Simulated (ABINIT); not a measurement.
Crystal: NbC (Niobocarbide).

```
Nb C
1.0
     0.00000    2.23455    2.23455
     2.23455    0.00000    2.23455
     2.23455    2.23455    0.00000
Nb C
1 1
Direct
  0.00000 0.00000 0.00000
  0.50000 0.50000 0.50000
```

Base run:

```yaml
Program: ABINIT 10.8.3 (patched build)
Functional: PBE
Potentials_or_basis: JTH PAW PBE v2.0
Cutoff: 517 eV
k_mesh: 10 × 10 × 10
Occupations: fermi-dirac, width 0.05 eV
Spin: no spin polarisation
```

Its results: band gap on the k mesh none (metal or under the smearing width); pressure 2.6 GPa.

**Question.** The run is repeated on the same cell with these changes: functional from PBE to PBEsol; potentials or basis from JTH PAW PBE v2.0 to PseudoDojo NC SR PBEsol v0.4 stringent; cutoff from 517 eV to 1116 eV. What comes out?

**Answer.** Band gap on the k mesh none (metal or under the smearing width); pressure -3.8 GPa.

Wall-clock times with 2 atoms in the input: PBE single point, 15 s; PBEsol band structure, 79 s. They ran on one thread of Arm Neoverse V1. The times give a sense of scale, and aren't a controlled comparison. The hosts were shared with other jobs.
